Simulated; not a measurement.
GaP: energy along a strain

GaP, F-43m, a = 5.451 Å. The program: r2SCAN, PAW, 500 eV, Γ-centred 8×8×8 mesh on 2 atoms, Gaussian smearing 0.05 eV; no spin polarisation. Cell vectors (Å): 0.000 2.725 2.725; 2.725 0.000 2.725; 2.725 2.725 0.000. The cell is strained by x per cent times the pattern (0 0 0 0 0 1) in the order xx yy zz yz xz xy (engineering shears), with fractional coordinates held. y is the free energy over the start, V0 = 20.240 Å³/atom. Symmetry makes y even in x. Points with a strain past 8.5 % were computed too (2) and aren't used here.

| x (%) | y (meV/atom) |
| --- | --- |
| -5.00 | 14.95 |
| 0.00 | 0.00 |
| 1.25 | 0.93 |
| 2.50 | 3.73 |
| 3.75 | 8.40 |
| 6.25 | 23.39 |
| 7.50 | ? |

Fit y = c2 x² + c4 x⁴ to the other rows, get the stiffness along the pattern, and predict the missing energy.

Least squares on the rows shown. y = 0.59652 x² + 5.8205×10⁻⁵ x⁴. The clamped-ion stiffness p·C·p = 2 × 5.965 eV × 160.2 / 20.240 Å³ = 94 GPa, which is C66 in these axes (C44 of the cubic crystal). At x = 7.50 the fit asked for gives 33.74 meV/atom. The run gave 33.74 meV/atom, the same to the digits shown.

Run times: 9 of the runs behind this (r2SCAN single point; inputs of 2 atoms) took 2.8 to 26 s of wall time each (median 20 s), on 1 to 2 threads of Arm Neoverse V1 or Intel Xeon at 2.5 GHz (Skylake/Cascade Lake). The hosts were shared, and the program was a development build.
